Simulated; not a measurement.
LiBr: what the electron mass says about interband coupling

Method: DFT r2SCAN, scalar-relativistic, plane waves, PAW.

Plane waves to 500 eV, a k mesh through Γ of 6×6×4 on the computed 4-atom cell and Gaussian smearing (0.02 eV); no spin polarisation.

Relaxed cell: P6_3mc, a = 4.156 Å, b = 4.156 Å, c = 6.695 Å, α = 90.00°, β = 90.00°, γ = 120.00°, 4 atoms in the primitive cell. This wurtzite form isn't the usual stable structure of the compound.

The direct gap at Γ is 5.641 eV, and at Γ the conduction band has a mass of 0.4039 mₑ and the lightest hole 0.4565 mₑ, both along z.

Question: Use two-band k·p theory to get the Kane energy. As an exercise, what mass follows if the true gap is 1.5 times the computed one (semilocal functionals can miss by more, threefold or worse in zinc and cadmium oxides)?

Answer: Coupling to the valence top alone gives mₑ/m* = 1 + E_P/E_g, so E_P = E_g (mₑ/m* − 1) = 5.641 × (2.48 − 1) = 8.3 eV. The light hole is the mirror band, mₑ/mₗₕ = E_P/E_g − 1, and gives 18.0 eV; the spread shows what other bands add. Fits to experiment give about 15 to 31 eV for common tetrahedral semiconductors; the figure from the electron is a net one, lowered by higher conduction bands, and semilocal functionals tend to give less. With E_P fixed and E_g = 8.46 eV the mass becomes 0.504 mₑ: in this model the mass grows with the gap, in proportion where E_P ≫ E_g, which is why functionals that close gaps give light electrons. A correction that opens the gap also strengthens the coupling, so the true mass usually rises less. Remote bands and spin-orbit splitting are left out of the model.

Cost: 3 runs of about 1.5 core-minutes in all, on Arm Neoverse V2 (shared hosts).